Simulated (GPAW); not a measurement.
# CdCl2 (R-3m) in GPAW: settings compared

One crystal, CdCl2, is run at these levels: LDA, PBEsol; tasks: single point.

Everything below comes from runs of GPAW 26.7.0. Logs are shortened: lines on timing, memory, paths and dates and some standing lists are left out, and cuts for length are marked. The log counts tension as positive stress, the text compression.

## (1) The structure

It takes space group R-3m (No. 166, trigonal). The conventional cell has a = 3.850 Å, b = 3.850 Å, c = 17.460 Å, α = 90.00°, β = 90.00°, γ = 120.00°. Around Cd (site symmetry -3m) lie 6 Cl at 2.66 Å. Cl (site symmetry 3m) is surrounded by 3 Cd at 2.66 Å.

## (2) Single point, LDA

Input file run.py:

```python
from ase import Atoms
from ase.dft.bandgap import bandgap
from ase.io import write
from ase.units import GPa
from gpaw import GPAW, PW

atoms = Atoms(['Cd', 'Cl', 'Cl'],
              cell=[[1.925, 1.1113992682, 5.82],
                    [-1.925, 1.1113992682, 5.82],
                    [0.0, -2.2227985364, 5.82]],
              scaled_positions=[[0.0, 0.0, 0.0],
                                [0.75, 0.75, 0.75],
                                [0.25, 0.25, 0.25]],
              pbc=True)

calc = GPAW(mode=PW(450),
            xc='LDA',
            kpts={'size': (7, 7, 7), 'gamma': True},
            occupations={'name': 'fermi-dirac', 'width': 0.05},
            nbands=24,
            maxiter=120,
            txt='gpaw.txt')
atoms.calc = calc
energy = atoms.get_potential_energy()
forces = atoms.get_forces()
stress = atoms.get_stress()
calc.write('gs.gpw')
write('result.traj', atoms)
print(f'Energy: {energy:.6f} eV')
print('Forces (eV/A):')
print(forces.round(4))
print('Stress (GPa):', (stress / GPa).round(3))
print('Fermi level:', round(calc.get_fermi_level(), 4), 'eV')
print(f'Gap: {bandgap(calc)[0]:.4f} eV, direct: {bandgap(calc, direct=True)[0]:.4f} eV')
```

Potentials or basis: the program's PAW data sets (release 1.2.1) made for this functional, pw.

The run is started by

```console
> OMP_NUM_THREADS=1 python run.py
```

gpaw.txt:

```text
__  _  _
 | _ |_)|_||  |
 |__||  | ||/\| - 26.7.0

Input parameters:
  mode=PW(ecut=450.00000000000006),
  kpts=MonkhorstPack(size=(7, 7, 7), gamma=True),
  maxiter=120,
  nbands=24,
  occupations=Occupations(name='fermi-dirac', width=0.05),
  xc=XC(name='LDA')

Diagonalizing LCAO Hamiltonian
Converting LCAO to pw mode

       Cl

       Cl

       Cd

Atoms  # Å, Bohr magnetons
|   | symbol |        x |        y |         z |    initial magnetic moments |
|---|--------|----------|----------|-----------|-----------------------------|
| 0 |     Cd | 0.000000 | 0.000000 |  0.000000 | ( 0.0000,  0.0000,  0.0000) |
| 1 |     Cl | 0.000000 | 0.000000 | 13.095000 | ( 0.0000,  0.0000,  0.0000) |
| 2 |     Cl | 0.000000 | 0.000000 |  4.365000 | ( 0.0000,  0.0000,  0.0000) |

Unit cell  # Å
| periodic |         x |         y |        z |  lengths |    angles |
|----------|-----------|-----------|----------|----------|-----------|
|      yes |  1.925000 |  1.111399 | 5.820000 | 6.230027 | 35.996439 |
|      yes | -1.925000 |  1.111399 | 5.820000 | 6.230027 | 35.996439 |
|      yes |  0.000000 | -2.222799 | 5.820000 | 6.230027 | 35.996439 |

Number of symmetries: 12
Symmetry operations  # r_c * U_cc + t_c -> r_c
|    | kind |            matrix            |
|----|------|------------------------------|
|  0 |  E   |  1, 0, 0,  0, 1, 0,  0, 0, 1 |
|  1 |  σ   |  1, 0, 0,  0, 0, 1,  0, 1, 0 |
|  2 |  σ   |  0, 1, 0,  1, 0, 0,  0, 0, 1 |
|  3 |  C3  |  0, 1, 0,  0, 0, 1,  1, 0, 0 |
|  4 |  C3  |  0, 0, 1,  1, 0, 0,  0, 1, 0 |
|  5 |  σ   |  0, 0, 1,  0, 1, 0,  1, 0, 0 |
|  6 |  C2  |  0, 0,-1,  0,-1, 0, -1, 0, 0 |
|  7 |  S6  |  0, 0,-1, -1, 0, 0,  0,-1, 0 |
|  8 |  S6  |  0,-1, 0,  0, 0,-1, -1, 0, 0 |
|  9 |  C2  |  0,-1, 0, -1, 0, 0,  0, 0,-1 |
| 10 |  C2  | -1, 0, 0,  0, 0,-1,  0,-1, 0 |
| 11 |  i   | -1, 0, 0,  0,-1, 0,  0, 0,-1 |

BZ-sampling:
  Number of BZ points: 343
  Number of IBZ points: 44

  Monkhorst-Pack size: [7, 7, 7]
  Monkhorst-Pack shift: [0, 0, 0]

K-points  # in reciprocal-cell coordinates
|     |                                coordinates |     weight |
|-----|--------------------------------------------|------------|
|   0 | (  0.00000000,   0.00000000,   0.00000000) | 0.00291545 |
|   1 | (  0.14285714,   0.00000000,  -0.14285714) | 0.01749271 |
|   2 | (  0.14285714,   0.00000000,   0.00000000) | 0.01749271 |
|   3 | (  0.14285714,   0.14285714,  -0.14285714) | 0.01749271 |
|   4 | (  0.14285714,   0.14285714,   0.00000000) | 0.01749271 |
|   5 | (  0.14285714,   0.14285714,   0.14285714) | 0.00583090 |
|   6 | (  0.28571429,  -0.14285714,  -0.14285714) | 0.01749271 |
|   7 | (  0.28571429,   0.00000000,  -0.28571429) | 0.01749271 |
|   8 | (  0.28571429,   0.00000000,  -0.14285714) | 0.03498542 |
|   9 | (  0.28571429,   0.00000000,   0.00000000) | 0.01749271 |
| ... |                                            |            |
|  43 | (  0.42857143,   0.42857143,   0.42857143) | 0.00583090 |

Plane wave coefficients: 1647
Cutoff: 450.00000000000006 eV

Spin-components: 1 (collinear spins)
Bands:           24
Projectors:      16
Spin-degeneracy: 2
Datatype:        complex128

Parallelization:
  kpt:    1
  domain: 1
  band:   1

Density:
  Valence electrons: 26.0
  Components: 1
  Grid points: [32 32 32]
  Charge: 0.0  # |e|

Potential:
  Grid points: [32 32 32]

species:
  Cd:
    name:    Cadmium
    Z:       48.0
    valence: 12
    core:    36
    charge:  0.0  # [|e|]
    compensation charges:
      type: gauss
      rc: 0.38  # [Å]
      lmax: 2
    cutoffs:
      filter: 2.12  # [Å]
      core: 2.62  # [Å]
    projectors
    | kind |    occ | energy [eV] | rcut [Å] |
    |------|--------|-------------|----------|
    |   5s |  2.000 |      -5.950 |    1.191 |
    |   5p |  0.000 |      -1.328 |    1.228 |
    |   4d | 10.000 |     -11.904 |    1.164 |
    |    s |        |      21.261 |    1.191 |
    |    p |        |      25.883 |    1.228 |
    |    d |        |      15.307 |    1.164 |

    Using partial waves for Cd as LCAO basis

  Cl:
    name:    Chlorine
    Z:       17.0
    valence: 7
    core:    10
    charge:  0.0  # [|e|]
    compensation charges:
      type: gauss
      rc: 0.25  # [Å]
      lmax: 2
    cutoffs:
      filter: 1.40  # [Å]
      core: 1.49  # [Å]
    projectors
    | kind |    occ | energy [eV] | rcut [Å] |
    |------|--------|-------------|----------|
    |   3s |  2.000 |     -20.688 |    0.794 |
    |   3p |  5.000 |      -8.701 |    0.794 |
    |    s |        |       6.523 |    0.794 |
    |    p |        |      18.511 |    0.794 |
    |    d |        |       0.000 |    0.794 |

    Using partial waves for Cl as LCAO basis

Reference energy: -177074.225918  # eV

eigensolver:
  PPCG
  Converge bands: occupied
  niter=2

density mixing:
  MSR1-Mixer
  Pratt-step length: 0.05
  Maximum mixing coefficient: 0.75
  Old densities: 10
  SVD Regularization: 0.005
  Good broyden scale: 1.0
  Trust region scale: 1.0
  Backstep threshold: 4.0
  History deletion threshold: 6.0
  Fourier metric: weight=20.0, sigma=0.015

occupation numbers:
  Fermi-Dirac:
    width: 0.0500  # eV

poisson solver:
  ecut: 3600.0000000000005  # eV

xc functional:
  name: None

convergence criteria:
- Maximum [total energy] change in last 3 cyles: 0.0005 eV / valence electron
- Maximum integral of absolute [dens]ity change: 0.0001 electrons / valence electron
- Maximum integral of absolute [eigenst]ate change: 4e-08 eV^2 / valence electron
maximum number of iterations: 120

SCF iterations
|iter     | |      energy | eigst |  dens |
|---------|-|-------------|-------|-------|
|iter:   1| |   -9.904201 | -0.63 |       |
|iter:   2| |   -9.776607 | -2.08 | -1.23 |
|iter:   3| |   -9.324175 | -1.50 | -1.27 |
|iter:   4| |   -9.313116 | -3.43 | -1.81 |
|iter:   5| |   -9.312261c| -4.27 | -2.33 |
|iter:   6| |   -9.312230c| -5.37 | -2.94 |
|iter:   7| |   -9.312227c| -6.76 | -3.60 |
|iter:   8| |   -9.312227c| -7.80c| -4.13c|

Converged in 8 steps
Energy contributions relative to reference atoms: (reference = -177074.225918)

Energy contributions:
  Kinetic:          16.307327
  Coulomb:         -15.020153
  Zero:              0.042099
  External:          0.000000
  Xc:              -10.641500
  Entropy:          -0.000000
  Spinorbit:         0.000000
  ----------------------------
  Free energy:      -9.312227
  Extrapolated:     -9.312227

dipole moment: (0.000000, 0.000000, -57.264899)  # |e|*Ang

Fermi level: 2.659
Eigenvalues  # (at kpt = [0.000, 0.000, 0.000])
| band index |      eig [eV] | occ [0-2] |
|------------|---------------|-----------|
|          0 |       -12.558 |     2.000 |
|        ... |               |           |
|          5 |        -4.949 |     2.000 |
|          6 |        -4.949 |     2.000 |
|          7 |        -1.987 |     2.000 |
|          8 |         0.505 |     2.000 |
|          9 |         0.505 |     2.000 |
|         10 |         0.936 |     2.000 |
|         11 |         0.936 |     2.000 |
|         12 |         0.939 |     2.000 |
|         13 |         4.234 |     0.000 |
|         14 |         6.963 |     0.000 |
|         15 |         9.885 |     0.000 |
|         16 |         9.885 |     0.000 |
|         17 |        11.868 |     0.000 |
|         18 |        12.677 |     0.000 |
|         19 |        12.677 |     0.000 |
|         20 |        13.776 |     0.000 |
|        ... |               |           |
|         23 |        15.932 |     0.000 |

Gap: 3.077 eV
Transition (v -> c):
  (s=0, k=40, n=12, [0.43, 0.43, 0.00]) -> (s=0, k=0, n=13, [0.00, 0.00, 0.00])
Direct/indirect transitions are different
Direct gap: 3.296 eV
Transition at: (s=0, k=0, n=12, [0.00, 0.00, 0.00])

Forces  # eV/Ang
|        x |        y |        z |
|----------|----------|----------|
|  0.00000 |  0.00000 |  0.00000 |  # Cd   0
| -0.00000 |  0.00000 | -0.46635 |  # Cl   1
|  0.00000 | -0.00000 |  0.46635 |  # Cl   2

Stress tensor  # eV/Ang^3
|        x |        y |        z |
|----------|----------|----------|
| 0.029201 | 0.000000 | 0.000000 |
| 0.000000 | 0.029201 | 0.000000 |
| 0.000000 | 0.000000 | 0.026789 |

# Writing to gs.gpw (mode='')
```

Run time: 44 s. Hardware: 1 thread of Arm Neoverse V1, shared host; peak memory 0.2 GiB.

Results:

* Free energy: -9.3122 eV
* Pressure: -4.5 GPa
* Largest force: 0.466 eV/Å
* Band gap on the k mesh: 3.08 eV, indirect (least direct gap 3.30 eV)

Forces in eV/Å, atoms in the order of the input:
```
Cd   0.000  0.000  0.000
Cl   0.000  0.000 -0.466
Cl   0.000  0.000  0.466
```

Caveat: the cutoff is short for stress and forces, so pressures can be off by a GPa or more; an odd mesh through Γ misses points on the zone boundary, where band edges often lie; the cell's inner coordinates are idealised or old, which leaves forces on the atoms; the program warned that so skewed a cell can give wrong results.

## (3) Single point, PBEsol

Edit run.py of step 2 so:

```diff
@@ -4,3 +4,5 @@
 from ase.units import GPa
-from gpaw import GPAW, PW
+from gpaw import GPAW, PW, setup_paths
+
+setup_paths.insert(0, '.')
 
@@ -16,3 +18,3 @@
 calc = GPAW(mode=PW(450),
-            xc='LDA',
+            xc='PBEsol',
             kpts={'size': (7, 7, 7), 'gamma': True},
```

Potentials or basis: PAW data sets generated in the run's folder for this functional, pw.

The run is started by

```console
> gpaw-setup -f PBEsol Cd Cl
> OMP_NUM_THREADS=1 python run.py
```

gpaw.txt:

```text
__  _  _
 | _ |_)|_||  |
 |__||  | ||/\| - 26.7.0

Input parameters:
  mode=PW(ecut=450.00000000000006),
  kpts=MonkhorstPack(size=(7, 7, 7), gamma=True),
  maxiter=120,
  nbands=24,
  occupations=Occupations(name='fermi-dirac', width=0.05),
  xc=XC(name='PBEsol')

Diagonalizing LCAO Hamiltonian
Converting LCAO to pw mode

       Cl

       Cl

       Cd

Atoms  # Å, Bohr magnetons
|   | symbol |        x |        y |         z |    initial magnetic moments |
|---|--------|----------|----------|-----------|-----------------------------|
| 0 |     Cd | 0.000000 | 0.000000 |  0.000000 | ( 0.0000,  0.0000,  0.0000) |
| 1 |     Cl | 0.000000 | 0.000000 | 13.095000 | ( 0.0000,  0.0000,  0.0000) |
| 2 |     Cl | 0.000000 | 0.000000 |  4.365000 | ( 0.0000,  0.0000,  0.0000) |

Unit cell  # Å
| periodic |         x |         y |        z |  lengths |    angles |
|----------|-----------|-----------|----------|----------|-----------|
|      yes |  1.925000 |  1.111399 | 5.820000 | 6.230027 | 35.996439 |
|      yes | -1.925000 |  1.111399 | 5.820000 | 6.230027 | 35.996439 |
|      yes |  0.000000 | -2.222799 | 5.820000 | 6.230027 | 35.996439 |

Number of symmetries: 12
Symmetry operations  # r_c * U_cc + t_c -> r_c
|    | kind |            matrix            |
|----|------|------------------------------|
|  0 |  E   |  1, 0, 0,  0, 1, 0,  0, 0, 1 |
|  1 |  σ   |  1, 0, 0,  0, 0, 1,  0, 1, 0 |
|  2 |  σ   |  0, 1, 0,  1, 0, 0,  0, 0, 1 |
|  3 |  C3  |  0, 1, 0,  0, 0, 1,  1, 0, 0 |
|  4 |  C3  |  0, 0, 1,  1, 0, 0,  0, 1, 0 |
|  5 |  σ   |  0, 0, 1,  0, 1, 0,  1, 0, 0 |
|  6 |  C2  |  0, 0,-1,  0,-1, 0, -1, 0, 0 |
|  7 |  S6  |  0, 0,-1, -1, 0, 0,  0,-1, 0 |
|  8 |  S6  |  0,-1, 0,  0, 0,-1, -1, 0, 0 |
|  9 |  C2  |  0,-1, 0, -1, 0, 0,  0, 0,-1 |
| 10 |  C2  | -1, 0, 0,  0, 0,-1,  0,-1, 0 |
| 11 |  i   | -1, 0, 0,  0,-1, 0,  0, 0,-1 |

BZ-sampling:
  Number of BZ points: 343
  Number of IBZ points: 44

  Monkhorst-Pack size: [7, 7, 7]
  Monkhorst-Pack shift: [0, 0, 0]

K-points  # in reciprocal-cell coordinates
|     |                                coordinates |     weight |
|-----|--------------------------------------------|------------|
|   0 | (  0.00000000,   0.00000000,   0.00000000) | 0.00291545 |
|   1 | (  0.14285714,   0.00000000,  -0.14285714) | 0.01749271 |
|   2 | (  0.14285714,   0.00000000,   0.00000000) | 0.01749271 |
|   3 | (  0.14285714,   0.14285714,  -0.14285714) | 0.01749271 |
|   4 | (  0.14285714,   0.14285714,   0.00000000) | 0.01749271 |
|   5 | (  0.14285714,   0.14285714,   0.14285714) | 0.00583090 |
|   6 | (  0.28571429,  -0.14285714,  -0.14285714) | 0.01749271 |
|   7 | (  0.28571429,   0.00000000,  -0.28571429) | 0.01749271 |
|   8 | (  0.28571429,   0.00000000,  -0.14285714) | 0.03498542 |
|   9 | (  0.28571429,   0.00000000,   0.00000000) | 0.01749271 |
| ... |                                            |            |
|  43 | (  0.42857143,   0.42857143,   0.42857143) | 0.00583090 |

Plane wave coefficients: 1647
Cutoff: 450.00000000000006 eV

Spin-components: 1 (collinear spins)
Bands:           24
Projectors:      16
Spin-degeneracy: 2
Datatype:        complex128

Parallelization:
  kpt:    1
  domain: 1
  band:   1

Density:
  Valence electrons: 26.0
  Components: 1
  Grid points: [32 32 32]
  Charge: 0.0  # |e|

Potential:
  Grid points: [32 32 32]

species:
  Cd:
    name:    Cadmium
    Z:       48.0
    valence: 12
    core:    36
    charge:  0.0  # [|e|]
    compensation charges:
      type: gauss
      rc: 0.38  # [Å]
      lmax: 2
    cutoffs:
      filter: 2.12  # [Å]
      core: 2.62  # [Å]
    projectors
    | kind |    occ | energy [eV] | rcut [Å] |
    |------|--------|-------------|----------|
    |   5s |  2.000 |      -5.696 |    1.191 |
    |   5p |  0.000 |      -1.145 |    1.228 |
    |   4d | 10.000 |     -11.735 |    1.164 |
    |    s |        |      21.516 |    1.191 |
    |    p |        |      26.066 |    1.228 |
    |    d |        |      15.476 |    1.164 |

    Using partial waves for Cd as LCAO basis

  Cl:
    name:    Chlorine
    Z:       17.0
    valence: 7
    core:    10
    charge:  0.0  # [|e|]
    compensation charges:
      type: gauss
      rc: 0.25  # [Å]
      lmax: 2
    cutoffs:
      filter: 1.40  # [Å]
      core: 1.49  # [Å]
    projectors
    | kind |    occ | energy [eV] | rcut [Å] |
    |------|--------|-------------|----------|
    |   3s |  2.000 |     -20.615 |    0.794 |
    |   3p |  5.000 |      -8.561 |    0.794 |
    |    s |        |       6.597 |    0.794 |
    |    p |        |      18.651 |    0.794 |
    |    d |        |       0.000 |    0.794 |

    Using partial waves for Cl as LCAO basis

Reference energy: -177174.518728  # eV

eigensolver:
  PPCG
  Converge bands: occupied
  niter=2

density mixing:
  MSR1-Mixer
  Pratt-step length: 0.05
  Maximum mixing coefficient: 0.75
  Old densities: 10
  SVD Regularization: 0.005
  Good broyden scale: 1.0
  Trust region scale: 1.0
  Backstep threshold: 4.0
  History deletion threshold: 6.0
  Fourier metric: weight=20.0, sigma=0.015

occupation numbers:
  Fermi-Dirac:
    width: 0.0500  # eV

poisson solver:
  ecut: 3600.0000000000005  # eV

xc functional:
  name: PBEsol with 2 nearest neighbor stencil

convergence criteria:
- Maximum [total energy] change in last 3 cyles: 0.0005 eV / valence electron
- Maximum integral of absolute [dens]ity change: 0.0001 electrons / valence electron
- Maximum integral of absolute [eigenst]ate change: 4e-08 eV^2 / valence electron
maximum number of iterations: 120

SCF iterations
|iter     | |      energy | eigst |  dens |
|---------|-|-------------|-------|-------|
|iter:   1| |   -9.081941 | -0.64 |       |
|iter:   2| |   -8.954331 | -2.06 | -1.22 |
|iter:   3| |   -8.503628 | -1.47 | -1.26 |
|iter:   4| |   -8.494908 | -3.32 | -1.82 |
|iter:   5| |   -8.494619c| -4.48 | -2.32 |
|iter:   6| |   -8.494592c| -5.14 | -2.93 |
|iter:   7| |   -8.494591c| -6.60 | -3.55 |
|iter:   8| |   -8.494591c| -7.83c| -4.17c|

Converged in 8 steps
Energy contributions relative to reference atoms: (reference = -177174.518728)

Energy contributions:
  Kinetic:          19.797555
  Coulomb:         -18.173865
  Zero:              0.059299
  External:          0.000000
  Xc:              -10.177581
  Entropy:          -0.000000
  Spinorbit:         0.000000
  ----------------------------
  Free energy:      -8.494591
  Extrapolated:     -8.494591

dipole moment: (0.000000, -0.000000, -56.992797)  # |e|*Ang

Fermi level: 2.875
Eigenvalues  # (at kpt = [0.000, 0.000, 0.000])
| band index |      eig [eV] | occ [0-2] |
|------------|---------------|-----------|
|          0 |       -12.419 |     2.000 |
|        ... |               |           |
|          5 |        -4.734 |     2.000 |
|          6 |        -4.734 |     2.000 |
|          7 |        -1.770 |     2.000 |
|          8 |         0.678 |     2.000 |
|          9 |         0.678 |     2.000 |
|         10 |         1.107 |     2.000 |
[... 8 lines left out ...]
|         19 |        12.919 |     0.000 |
|         20 |        14.006 |     0.000 |
|        ... |               |           |
|         23 |        16.148 |     0.000 |

Gap: 3.267 eV
Transition (v -> c):
  (s=0, k=40, n=12, [0.43, 0.43, 0.00]) -> (s=0, k=0, n=13, [0.00, 0.00, 0.00])
Direct/indirect transitions are different
Direct gap: 3.487 eV
Transition at: (s=0, k=0, n=12, [0.00, 0.00, 0.00])

Forces  # eV/Ang
|        x |        y |        z |
|----------|----------|----------|
|  0.00000 |  0.00000 |  0.00000 |  # Cd   0
| -0.00000 |  0.00000 | -0.32618 |  # Cl   1
|  0.00000 | -0.00000 |  0.32618 |  # Cl   2

Stress tensor  # eV/Ang^3
|        x |        y |        z |
|----------|----------|----------|
| 0.014862 | 0.000000 | 0.000000 |
| 0.000000 | 0.014862 | 0.000000 |
| 0.000000 | 0.000000 | 0.012839 |

# Writing to gs.gpw (mode='')
```

It took 49 s on 1 thread of Arm Neoverse V1, shared host; peak memory 0.2 GiB.

What came out:

```yaml
Free_energy: -8.4946 eV
Pressure: -2.3 GPa
Largest_force: 0.326 eV/Å
Band_gap_on_the_k_mesh: 3.27 eV, indirect (least direct gap 3.49 eV)
```

Forces in eV/Å, atoms in the order of the input:
```
Cd   0.000  0.000  0.000
Cl   0.000  0.000 -0.326
Cl   0.000  0.000  0.326
```

Stress tensor (GPa, compression positive):
```
-2.38  0.00  0.00
 0.00 -2.38  0.00
 0.00  0.00 -2.06
```

Levels at points of the mesh, in eV from the valence-band top:
```csv
k point,band 10,band 11,band 12,band 13,band 14,band 15,band 16,band 17
"(0.00, 0.00, 0.00)",-0.65,-0.22,-0.22,-0.22,3.27,5.96,8.86,8.86
```

Caveat: the cutoff is short for stress and forces, so pressures can be off by a GPa or more; an odd mesh through Γ misses points on the zone boundary, where band edges often lie; the cell's inner coordinates are idealised or old, which leaves forces on the atoms; the program warned that so skewed a cell can give wrong results.
